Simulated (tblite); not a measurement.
# How the settings of tblite move a run on Si

Simulated with tblite 0.8.0. This is a test of settings. The cell began as a database structure and was relaxed with r2SCAN in plane waves (unnamed code). All runs are without spin polarisation.

The symmetry is Fd-3m (No. 227, cubic); a = 5.444 Å in the conventional setting, 20.17 Å³ an atom. Si has 4 Si at 2.36 Å.

The base run uses GFN1-xTB on a cluster of 64 atoms.

```python
import json
from ase import Atoms
from ase.build import make_supercell
from ase.units import Bohr, GPa, Hartree
from tblite.interface import Calculator

atoms = Atoms(['Si', 'Si'],
              cell=[[0.0, 2.72211974, 2.72211974], [2.72211974, 0.0, 2.72211974], [2.72211974, 2.72211974, 0.0]],
              scaled_positions=[[0.25, 0.25, 0.25], [0.0, 0.0, 0.0]],
              pbc=True)
cluster = make_supercell(atoms, [[-2, 2, 2], [2, -2, 2], [2, 2, -2]])
calc = Calculator('GFN1-xTB', cluster.numbers, cluster.positions / Bohr, lattice=cluster.cell[:] / Bohr, periodic=cluster.pbc)
calc.set('temperature', 0.02 / Hartree)
calc.set('max-iter', 150)
res = calc.singlepoint()
levels = res.get('orbital-energies') * Hartree
nv = round(res.get('orbital-occupations').sum() / 2)
cells = len(cluster) // len(atoms)
out = {'energy_per_cell': res.get('energy') * Hartree / cells, 'homo': levels[nv - 1], 'lumo': levels[nv],
       'stress': (-res.get('virial') * Hartree / cluster.get_volume() / GPa).tolist(), 'charges': res.get('charges')[:len(atoms)].tolist(), 'electrons': 2 * nv / cells}
json.dump(out, open('results.json', 'w'))
for key, value in out.items():
    print(key, value)
```

Command: `python run.py`. It took 3.3 s on 1 thread of Arm Neoverse V1, with other jobs on the host, peak memory 0.14 GiB.

It converged with a gap of 0.43 eV and a pressure of 10.53 GPa (positive in compression). xTB was fitted to molecules, so gaps, charges and pressures of solids can be far off.

Each further run moved one setting: mixer-damping (damping of the charge mixer); temperature (electronic temperature in eV); cluster (size of the cluster in conventional cells). Changes are from the base run, which isn't itself converged in every setting; energies of another Hamiltonian, functional, basis or charge aren't compared, and those at a high electronic temperature are mostly its entropy term.

| setting | how it ended | gap change (eV) | energy change (meV/atom) | pressure change (GPa) | time (s) |
| --- | --- | --- | --- | --- | --- |
| mixer-damping = 0.7 | converged | 0.00 | 0.0 | 0.00 | 3.4 |
| temperature = 0.001 | converged | 0.00 | 0.0 | 0.00 | 3.3 |
| temperature = 0.1 | converged | 0.02 | -3.0 | -0.18 | 3.3 |
| temperature = 2.0 (poor on purpose) | converged | 0.90 | -3490.5 | 11.21 | 3.3 |
| cluster = 1x1x1 (poor on purpose) | converged | -0.34 | 1015.7 | 3.52 | 0.9 |

mixer-damping = 0.7 changes nothing that matters here. temperature = 0.001 changes nothing that matters here.
